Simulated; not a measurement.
# YPb3 (Pm-3m): equation of state

How stiff is YPb3 in PBE, and what volume does it want? The cell is scaled to several volumes.

Program: an electronic-structure code. These are calculated values, not measurements. Logs are shortened: lines on timing, memory, paths and dates and some standing lists are left out, and cuts for length are marked.

**1. The structure**

It takes space group Pm-3m (No. 221, cubic). The conventional cell has a = 4.814 Å, b = 4.814 Å, c = 4.814 Å, α = 90.00°, β = 90.00°, γ = 90.00°. Around Pb (site symmetry 4/mmm) lie 8 Pb at 3.40 Å and 4 Y at 3.40 Å. Y (site symmetry m-3m) has 12 Pb at 3.40 Å as nearest neighbours.

**2. Single point, PBE, 26.22 Å³/atom (volume scaled by 0.94)**

Input file input.yaml:

```yaml
crystal:
  lattice:
    - [4.7157275274, 0.0, 0.0]
    - [0.0, 4.7157275274, 0.0]
    - [0.0, 0.0, 4.7157275274]
  atoms:
    - { symbol: Pb, position: [0.5, 0.5, 0.0] }
    - { symbol: Pb, position: [0.5, 0.0, 0.5] }
    - { symbol: Pb, position: [0.0, 0.5, 0.5] }
    - { symbol: "Y", position: [0.0, 0.0, 0.0] }
hamiltonian:
  xc: pbe
  pseudopotentials: { kind: paw }
kpoints:
  mp_grid: { grid: [6, 6, 6] }
scf:
  occupations: { method: fermi_dirac, width: 0.05 }
output:
  forces: true
  stress: true
  eigenvalues: true
```

Potentials or basis: built-in PAW.

Launch:

```bash
dft run input.yaml --threads 2 --pin off --max-ram 5120MiB --backend cpu --events-out ev --progress --plain --runs-dir out
```

The program printed:

```text
Warning: RAYON_NUM_THREADS=2 ignored (pool sized by the plan → 2); use --threads N
Engine: dft, x86_64-unknown-linux-gnu
Pseudopotentials: kind: paw
Pseudopotential: Pb, paw, valence charge 14, recommended cutoff 420 eV (normal), Pb.paw
Pseudopotential: Y, paw, valence charge 11, recommended cutoff 420 eV (normal), Y.paw
Functional definition: PBE
  parameter kappa = 0.804
  parameter beta = 0.06672455060314922
  exchange = pbe_x(kappa = kappa, mu = beta*pi^2/3)
  correlation = pbe_c(beta = beta)
Crystal: 4 atoms, lattice volume = 104.869 Å³
Basis set: ecut = 420 eV, 2103 PW (Γ), exchange–correlation on 64×64×64 points (8 copies of the dense FFT grid, shifted against one another)
Bands: 32, of which v1, the nominal top of the filled ones, is band 27 counted from 1 (26 counted from 0)
Symmetry: 48 space group operations
Space group: Pm-3m (ITA 221), of the structure as read, at distance tolerance 4.7e-5 Å
k-points: 20 of 216
Non-local potential: Pb, projectors of the file, l = 0: 2, l = 1: 2, l = 2: 2, l = 3: 2
Non-local potential: Y, projectors of the file, l = 0: 3, l = 1: 2, l = 2: 2, l = 3: 1
PAW form: soft (Blöchl's): semilocal exchange-correlation on the pseudo side does not see the compensation charge
PAW one-centre angular grid: Pb, 590 points (default); XC on 64 Gauss nodes
PAW one-centre angular grid: Y, 590 points (default); XC on 64 Gauss nodes
Initial density: superposition of atomic densities (neutral atoms: chi_scale 0, normalization atom), corrected by the library's trained network
Initial wavefunctions: pseudopotential atomic-orbital guess
Functional: x = pbe(κ = 0.804, μ = 0.2195149727645171), c = pbe(β = 0.06672455060314922)
SCF iter   1: F=—  HF=-39568.838947 eV  |F-HF|=—  |Δ(HF+E_count)|=         —  Δρ=1.12e-3  dr2=1.02e-3  ethr=1.77e-3  ⟨swp⟩=7.2  Hψ=2805  notcnv=0
preconditioner: auto → Resta (q_TF=auto, 2.435 Å⁻¹)  ε∞=3.6  [insulator: Δε(μ)=0.127 eV  Ē_g=16.064 eV  σ=0.050 eV  W_gap=0.53  n_scr=26 (ndim 8)  ℏωp=25.9 eV  f_vac=0.000  D(μ)=2.42/eV (n_scr^D=18)  ε∞_Penn≈3.6]
SCF iter   2: F=—  HF=-39568.841138 eV  |F-HF|=—  |Δ(HF+E_count)|=   2.19e-3  Δρ=7.12e-4  dr2=3.15e-4  ethr=1.92e-6  ⟨swp⟩=2.8  Hψ=1469  notcnv=0  defer=2
SCF iter   3: F=—  HF=-39568.841186 eV  |F-HF|=—  |Δ(HF+E_count)|=   4.78e-5  Δρ=1.19e-4  dr2=2.36e-5  ethr=5.94e-7  ⟨swp⟩=2.8  Hψ=1020  notcnv=0  defer=2
SCF iter   4: F=—  HF=-39568.841162 eV  |F-HF|=—  |Δ(HF+E_count)|=   2.36e-5  Δρ=5.22e-5  dr2=3.59e-6  ethr=4.46e-8  ⟨swp⟩=2.2  Hψ=927  notcnv=0  defer=2
SCF iter   5: F=—  HF=-39568.841162 eV  |F-HF|=—  |Δ(HF+E_count)|=   3.07e-9  Δρ=1.16e-5  dr2=1.72e-7  ethr=6.77e-9  ⟨swp⟩=2.0  Hψ=1073  notcnv=0  defer=2
SCF iter   6: F=-39568.841162 eV  HF=-39568.841162 eV  |F-HF|=1.75e-10  |Δ(HF+E_count)|=   2.14e-8  Δρ=3.07e-6  dr2=1.12e-8  ethr=1.89e-10  ⟨swp⟩=6.3  Hψ=2547  notcnv=0
SCF 1 converged in 6 iterations: F = -39568.841162 eV  dr2 = 1.12e-8
SCF converged after 6 iterations
Free energy (F): -39568.841162 eV
Harris-Foulkes:  -39568.841162 eV  (|F-HF|=1.75e-10)
Internal energy: -39568.821825 eV  (E = F + TS)
E sigma→0 (E₀):  -39568.831494 eV
Entropy (-TS):   -0.019338 eV (-4.834 meV/atom)
Fermi energy:    13.266027 eV
--- Per-component energies (eV) ---
  E_band       = -110.672699
  E_kinetic    = 1183.233145
  E_local      = -3326.656033  (includes V_loc(G=0)·N_el)
  E_nonlocal   = 1098.942569
  E_hartree    = 1300.880574
  E_xc         = -838.657808
  E_vxc        = -601.191302  (∫ρ·V_xc dr)
  E_paw        = -34047.562292  (= ΣΔE_a)
  E_vpaw       = -1066.767360  (= ΣTr[D̂ρ^β])
  E_aug_tail   = 0.000150  (compensation charges beyond the density's cutoff)
  E_ewald      = -4939.002130
  E_smearing   = -0.019338  (= −TS)
  E_closure    = -0.000000  (closes the sum)
  Σ components = -39568.841162   (vs F -39568.841162, Δ=0.00e0)
--- Forces (eV/Å), atoms counted from 1 ---
  atom   1  Pb     0.00000000     0.00000000     0.00000000
  atom   2  Pb     0.00000000    -0.00000000     0.00000000
  atom   3  Pb     0.00000000    -0.00000000    -0.00000000
  atom   4  Y     -0.00000000     0.00000000     0.00000000
  max |Σ_I F_I| component: 9.49e-29 eV/Å
--- Stress (GPa, compression-positive) ---
        7.300649       0.000000       0.000000
        0.000000       7.300649       0.000000
        0.000000       0.000000       7.300649
  P = ⅓ Tr σ = 7.3006 GPa (73.006 kbar)
--- Band table (eV; the first three rows and the last of 20) ---
  k-point 0: bands = ["-30.1300", "-10.1521", "-10.1521", "-10.1521", "-4.1419", "-4.1419", "-4.1419", "-4.1359", "-3.9245", "-3.9245", "-3.7779", "-3.7779", "-3.7779", "-3.7041", "-3.7041", "-3.5262", "-3.5070", "-3.5070", "-3.5070", "1.1550", "6.4755", "6.4755", "10.1589", "10.1589", "10.1589", "14.6768", "14.6768", "14.6768", "14.7682", "14.7682", "14.9493", "15.2633"]
  k-point 1: bands = ["-30.1298", "-10.1611", "-10.1533", "-10.1533", "-4.1350", "-4.1076", "-4.1041", "-4.1041", "-3.9171", "-3.8991", "-3.7849", "-3.7738", "-3.7738", "-3.7253", "-3.7035", "-3.5520", "-3.5520", "-3.5468", "-3.5069", "1.3560", "5.7391", "6.5565", "10.2622", "10.2622", "10.7572", "13.1640", "13.8748", "13.8748", "14.6804", "14.8562", "15.6538", "16.3152"]
  k-point 2: bands = ["-30.1295", "-10.1791", "-10.1557", "-10.1557", "-4.1203", "-4.0369", "-3.9994", "-3.9994", "-3.9009", "-3.8350", "-3.7998", "-3.7831", "-3.7700", "-3.7700", "-3.7034", "-3.6668", "-3.6668", "-3.6002", "-3.5069", "1.9307", "4.4162", "6.7421", "10.4716", "10.4716", "11.8228", "11.8621", "13.3142", "13.3142", "14.6875", "14.8765", "15.5087", "16.2263"]
  k-point 19: bands = ["-30.1284", "-10.1701", "-10.1701", "-10.1701", "-4.0207", "-4.0207", "-4.0207", "-3.9866", "-3.9409", "-3.9409", "-3.9409", "-3.7622", "-3.7622", "-3.7622", "-3.7211", "-3.7211", "-3.5368", "-3.5368", "-3.5368", "4.6644", "4.6644", "4.6644", "8.1710", "9.5328", "9.5328", "9.5328", "14.3339", "15.5203", "15.5203", "16.0714", "16.0714", "16.0714"]
```

Wall time 1.5 s (2 threads of AMD EPYC 7B13 (Zen 3), shared host); peak memory 0.46 GiB.

What came out:

- Free energy: -39568.8412 eV
- Pressure: 7.3 GPa
- Band gap on the k mesh: none (metal or under the smearing width)

**3. Single point, PBE, 26.78 Å³/atom (volume scaled by 0.96)**

Edit input.yaml of step 2 so:

```diff
@@ -2,5 +2,5 @@
   lattice:
-    - [4.7157275274, 0.0, 0.0]
-    - [0.0, 4.7157275274, 0.0]
-    - [0.0, 0.0, 4.7157275274]
+    - [4.7489379703, 0.0, 0.0]
+    - [0.0, 4.7489379703, 0.0]
+    - [0.0, 0.0, 4.7489379703]
   atoms:
```

Potentials or basis: built-in PAW.

Launch:

```bash
dft run input.yaml --threads 2 --pin off --max-ram 5120MiB --backend cpu --events-out ev --progress --plain --runs-dir out
```

It took 1.6 s on 2 threads of AMD EPYC 7B13 (Zen 3), shared host; peak memory 0.45 GiB.

The run converged. Its results:

| Property | Result |
| --- | --- |
| Free energy | -39568.9313 eV |
| Pressure | 5.7 GPa |
| Band gap on the k mesh | none (metal or under the smearing width) |

**4. Single point, PBE, 27.33 Å³/atom (volume scaled by 0.98)**

Edit input.yaml of step 3 so:

```diff
@@ -2,5 +2,5 @@
   lattice:
-    - [4.7489379703, 0.0, 0.0]
-    - [0.0, 4.7489379703, 0.0]
-    - [0.0, 0.0, 4.7489379703]
+    - [4.7816903017, 0.0, 0.0]
+    - [0.0, 4.7816903017, 0.0]
+    - [0.0, 0.0, 4.7816903017]
   atoms:
```

Launch:

```bash
dft run input.yaml --threads 2 --pin off --max-ram 5120MiB --backend cpu --events-out ev --progress --plain --runs-dir out
```

Run time: 1.6 s. Hardware: 2 threads of AMD EPYC 7B13 (Zen 3), shared host; peak memory 0.46 GiB.

Results (log left out):

* Free energy: -39568.9999 eV
* Pressure: 4.2 GPa
* Band gap on the k mesh: none (metal or under the smearing width)

**5. Single point, PBE, 27.89 Å³/atom**

Edit input.yaml of step 4 so:

```diff
@@ -2,5 +2,5 @@
   lattice:
-    - [4.7816903017, 0.0, 0.0]
-    - [0.0, 4.7816903017, 0.0]
-    - [0.0, 0.0, 4.7816903017]
+    - [4.814, 0.0, 0.0]
+    - [0.0, 4.814, 0.0]
+    - [0.0, 0.0, 4.814]
   atoms:
@@ -21 +21,5 @@
   eigenvalues: true
+  write_density: true
+  write_potential: true
+  elf: true
+  volumetric_format: npy
```

Potentials or basis: built-in PAW.

Launch:

```bash
dft run input.yaml --threads 2 --pin off --max-ram 5120MiB --backend cpu --events-out ev --progress --plain --runs-dir out
```

The program printed:

```text
Warning: RAYON_NUM_THREADS=2 ignored (pool sized by the plan → 2); use --threads N
[... 9 set-up lines as earlier in the session ...]
Crystal: 4 atoms, lattice volume = 111.563 Å³
Basis set: ecut = 420 eV, 2109 PW (Γ), exchange–correlation on 72×72×72 points (8 copies of the dense FFT grid, shifted against one another)
Bands: 32, of which v1, the nominal top of the filled ones, is band 27 counted from 1 (26 counted from 0)
[... 1 set-up line as earlier in the session ...]
Space group: Pm-3m (ITA 221), of the structure as read, at distance tolerance 4.8e-5 Å
k-points: 20 of 216
[... 22 lines left out ...]
Entropy (-TS):   -0.021004 eV (-5.251 meV/atom)
Fermi energy:    12.272184 eV
--- Per-component energies (eV) ---
  E_band       = -159.767419
  E_kinetic    = 1178.240770
  E_local      = -3475.799124  (includes V_loc(G=0)·N_el)
  E_nonlocal   = 1098.641580
  E_hartree    = 1351.666739
  E_xc         = -836.719744
  E_vxc        = -598.525899  (∫ρ·V_xc dr)
  E_paw        = -34046.880648  (= ΣΔE_a)
  E_vpaw       = -1065.667454  (= ΣTr[D̂ρ^β])
  E_aug_tail   = 0.000164  (compensation charges beyond the density's cutoff)
  E_ewald      = -4838.177878
  E_smearing   = -0.021004  (= −TS)
  E_closure    = 0.000000  (closes the sum)
  Σ components = -39569.049145   (vs F -39569.049145, Δ=0.00e0)
--- Forces (eV/Å), atoms counted from 1 ---
  atom   1  Pb     0.00000000    -0.00000000     0.00000000
  atom   2  Pb     0.00000000    -0.00000000    -0.00000000
  atom   3  Pb     0.00000000    -0.00000000    -0.00000000
  atom   4  Y      0.00000000     0.00000000     0.00000000
  max |Σ_I F_I| component: 1.41e-28 eV/Å
--- Stress (GPa, compression-positive) ---
        2.897058      -0.000000       0.000000
       -0.000000       2.897058       0.000000
       -0.000000       0.000000       2.897058
  P = ⅓ Tr σ = 2.8971 GPa (28.971 kbar)
--- Band table (eV; the first three rows and the last of 20) ---
  k-point 0: bands = ["-31.2778", "-11.2710", "-11.2710", "-11.2710", "-5.0026", "-5.0026", "-5.0026", "-4.9966", "-4.8100", "-4.8100", "-4.6947", "-4.6947", "-4.6947", "-4.6426", "-4.6426", "-4.4825", "-4.4729", "-4.4729", "-4.4729", "0.5919", "5.4502", "5.4502", "9.3655", "9.3655", "9.3655", "13.6299", "13.6299", "13.6299", "13.6479", "13.6479", "13.7949", "14.2108"]
  k-point 1: bands = ["-31.2777", "-11.2773", "-11.2717", "-11.2717", "-4.9971", "-4.9735", "-4.9708", "-4.9708", "-4.8046", "-4.7892", "-4.7002", "-4.6920", "-4.6920", "-4.6601", "-4.6421", "-4.5102", "-4.5102", "-4.4996", "-4.4729", "0.7784", "4.8152", "5.5202", "9.4659", "9.4659", "9.8617", "12.1941", "12.8813", "12.8813", "13.6365", "13.7315", "14.4666", "15.1810"]
  k-point 2: bands = ["-31.2774", "-11.2897", "-11.2732", "-11.2732", "-4.9855", "-4.9159", "-4.8828", "-4.8828", "-4.7927", "-4.7367", "-4.7120", "-4.7077", "-4.6902", "-4.6902", "-4.6419", "-4.6052", "-4.6052", "-4.5439", "-4.4729", "1.3103", "3.6244", "5.6773", "9.6750", "9.6750", "10.7879", "10.9921", "12.3303", "12.3303", "13.6498", "13.7473", "14.4035", "15.0967"]
  k-point 19: bands = ["-31.2767", "-11.2841", "-11.2841", "-11.2841", "-4.8981", "-4.8981", "-4.8981", "-4.8663", "-4.8331", "-4.8331", "-4.8331", "-4.6866", "-4.6866", "-4.6866", "-4.6475", "-4.6475", "-4.4947", "-4.4947", "-4.4947", "3.7980", "3.7980", "3.7980", "7.5391", "8.7428", "8.7428", "8.7428", "13.1440", "14.4200", "14.4200", "14.8589", "14.8589", "14.8589"]
```

rho_z.tsv:

```text
# z_ang	rho[e/angstrom^3]
# format = dft-planar-average/11
# lattice	4.814000000	0.000000000	0.000000000
# lattice	0.000000000	4.814000000	0.000000000
# lattice	0.000000000	0.000000000	4.814000000
# sites	4
# site	82	2.407000000	2.407000000	0.000000000
# site	82	2.407000000	0.000000000	2.407000000
# site	82	0.000000000	2.407000000	2.407000000
# site	39	0.000000000	0.000000000	0.000000000
0.000000	8.359025e-1
0.133722	8.046957e-1
0.267444	7.177431e-1
0.401167	5.935196e-1
0.534889	4.578579e-1
0.668611	3.366385e-1
[... 28 lines left out ...]
4.546556	7.177431e-1
4.680278	8.046957e-1
```

v_z.tsv:

```text
# z_ang	v_es[eV]	v_tot[eV]
# format = dft-planar-average/11
# xc	pbe
# density_cutoff_ev	1680
# datasets	Pb=:simpson_from_first_knot:soft	Y=:simpson_from_first_knot:soft
# lattice	4.814000000	0.000000000	0.000000000
# lattice	0.000000000	4.814000000	0.000000000
# lattice	0.000000000	0.000000000	4.814000000
# sites	4
# site	82	2.407000000	2.407000000	0.000000000
# site	82	2.407000000	0.000000000	2.407000000
# site	82	0.000000000	2.407000000	2.407000000
# site	39	0.000000000	0.000000000	0.000000000
0.000000	1.340170e-1	-1.189868e1
0.133722	3.485615e-1	-1.158536e1
0.267444	1.009354e0	-1.063043e1
0.401167	2.155891e0	-9.012422e0
0.534889	3.795471e0	-6.777672e0
0.668611	5.836007e0	-4.108450e0
[... 28 lines left out ...]
4.546556	1.009354e0	-1.063043e1
4.680278	3.485615e-1	-1.158536e1
```

It took 2.2 s on 2 threads of AMD EPYC 7B13 (Zen 3), shared host; peak memory 0.47 GiB.

Results:

```
Free energy            : -39569.0491 eV
Pressure               : 2.9 GPa
Band gap on the k mesh : none (metal or under the smearing width)
```

**6. Single point, PBE, 28.45 Å³/atom (volume scaled by 1.02)**

Edit input.yaml of step 5 so:

```diff
@@ -2,5 +2,5 @@
   lattice:
-    - [4.814, 0.0, 0.0]
-    - [0.0, 4.814, 0.0]
-    - [0.0, 0.0, 4.814]
+    - [4.8458817238, 0.0, 0.0]
+    - [0.0, 4.8458817238, 0.0]
+    - [0.0, 0.0, 4.8458817238]
   atoms:
```

Potentials or basis: built-in PAW.

Launch:

```bash
dft run input.yaml --threads 2 --pin off --max-ram 5120MiB --backend cpu --events-out ev --progress --plain --runs-dir out
```

It took 2.2 s on 2 threads of AMD EPYC 7B13 (Zen 3), shared host; peak memory 0.47 GiB.

It converged, with:

```
Free energy            : -39569.0812 eV
Pressure               : 1.7 GPa
Band gap on the k mesh : none (metal or under the smearing width)
```

**7. Single point, PBE, 29.01 Å³/atom (volume scaled by 1.04)**

Edit input.yaml of step 6 so:

```diff
@@ -2,5 +2,5 @@
   lattice:
-    - [4.8458817238, 0.0, 0.0]
-    - [0.0, 4.8458817238, 0.0]
-    - [0.0, 0.0, 4.8458817238]
+    - [4.87734937, 0.0, 0.0]
+    - [0.0, 4.87734937, 0.0]
+    - [0.0, 0.0, 4.87734937]
   atoms:
@@ -21,5 +21 @@
   eigenvalues: true
-  write_density: true
-  write_potential: true
-  elf: true
-  volumetric_format: npy
```

Launch:

```bash
dft run input.yaml --threads 2 --pin off --max-ram 5120MiB --backend cpu --events-out ev --progress --plain --runs-dir out
```

Wall time 1.8 s (2 threads of AMD EPYC 7B13 (Zen 3), shared host); peak memory 0.47 GiB.

Results (log left out):

| Item | Value |
| --- | --- |
| Free energy | -39569.0977 eV |
| Pressure | 0.7 GPa |
| Band gap on the k mesh | none (metal or under the smearing width) |

**8. Single point, PBE, 29.56 Å³/atom (volume scaled by 1.06)**

Edit input.yaml of step 7 so:

```diff
@@ -2,5 +2,5 @@
   lattice:
-    - [4.87734937, 0.0, 0.0]
-    - [0.0, 4.87734937, 0.0]
-    - [0.0, 0.0, 4.87734937]
+    - [4.9084161271, 0.0, 0.0]
+    - [0.0, 4.9084161271, 0.0]
+    - [0.0, 0.0, 4.9084161271]
   atoms:
```

Launch:

```bash
dft run input.yaml --threads 2 --pin off --max-ram 5120MiB --backend cpu --events-out ev --progress --plain --runs-dir out
```

Wall time 1.9 s (2 threads of AMD EPYC 7B13 (Zen 3), shared host); peak memory 0.46 GiB.

It converged, with:

| Quantity | Value |
| --- | --- |
| Free energy | -39569.1005 eV |
| Pressure | -0.3 GPa |
| Band gap on the k mesh | none (metal or under the smearing width) |

**9. Equation of state, PBE**

Potentials or basis: built-in PAW.

This step only gathers the single runs of the series.

What came out:

```
Equilibrium volume                      : 29.40 Å³/atom
Bulk modulus                            : 48 GPa
Pressure derivative of the bulk modulus : 4.8
```

Energy against volume, from the lowest point:
```tsv
volume (Å³/atom)	energy (meV/atom)
26.217	64.83
26.775	42.30
27.333	25.15
27.891	12.83
28.448	4.82
29.006	0.68
29.564	0.00
```

Spin-orbit coupling is left out, which matters for the levels of Pb. PBE usually gives volumes a little too large and moduli too small.
